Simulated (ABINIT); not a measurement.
Runs of ABINIT 10.8.3 (patched build) on YSb. Symmetry: Fm-3m, No. 225, cubic system. The conventional cell has a = 6.190 Å, b = 6.190 Å, c = 6.190 Å, α = 90.00°, β = 90.00°, γ = 90.00°. Sb (site symmetry m-3m) has 6 Y at 3.10 Å as nearest neighbours. Y (site symmetry m-3m) is surrounded by 6 Sb at 3.10 Å. 

```tsv
task	level	potentials or basis	cutoff (eV)	fine-grid cutoff	gap on the mesh (eV)	V0 of scaled cells (Å³/atom)	B0 (GPa)
band structure	LDA-PZ	JTH PAW LDA v2.0	408	816.342 eV	none	-	-
band structure	PBE	JTH PAW PBE v2.0 sp	544	1088.46 eV	none	-	-
equation of state	AM05	JTH PAW PBE v2.0	408	816.342 eV	-	28.67	64
equation of state	BLYP+D3	JTH PAW PBE v2.0	408	816.342 eV	-	30.40	(a)
```

Alike in all rows: no spin polarisation; cell as given; k mesh 8 × 8 × 8; smearing fermi-dirac 0.05 eV.

Problem. Estimate the missing entries.

Solution. (a) 58.

Caveats: spin-orbit coupling is left out, which moves the levels of the heavy elements (some runs); pressures at fixed basis lie under the slope of the energies (some runs); the PAW data sets were made with another functional, which shifts forces and pressure a little (some runs); this set keeps more shells in the core, which shifts pressures and gaps (some runs).

A k mesh can miss the band edges, and the runs leave out spin-orbit coupling on Sb, Y.

A gap of «none» marks a metal or a gap under the smearing width.

The runs don't all hold the same shells in valence.

Wall time of the runs with 2 atoms in the input: LDA-PZ band structure, 67 s; PBE band structure, 84 s; AM05 equation of state, 1.9 min; BLYP+D3 equation of state, 2.3 min. They ran on one thread of Arm Neoverse V1 or Arm Neoverse V2. Launch command: `abinit run.abi > log 2>&1`. This isn't a like-for-like benchmark. The hosts were shared, so the times are rough.
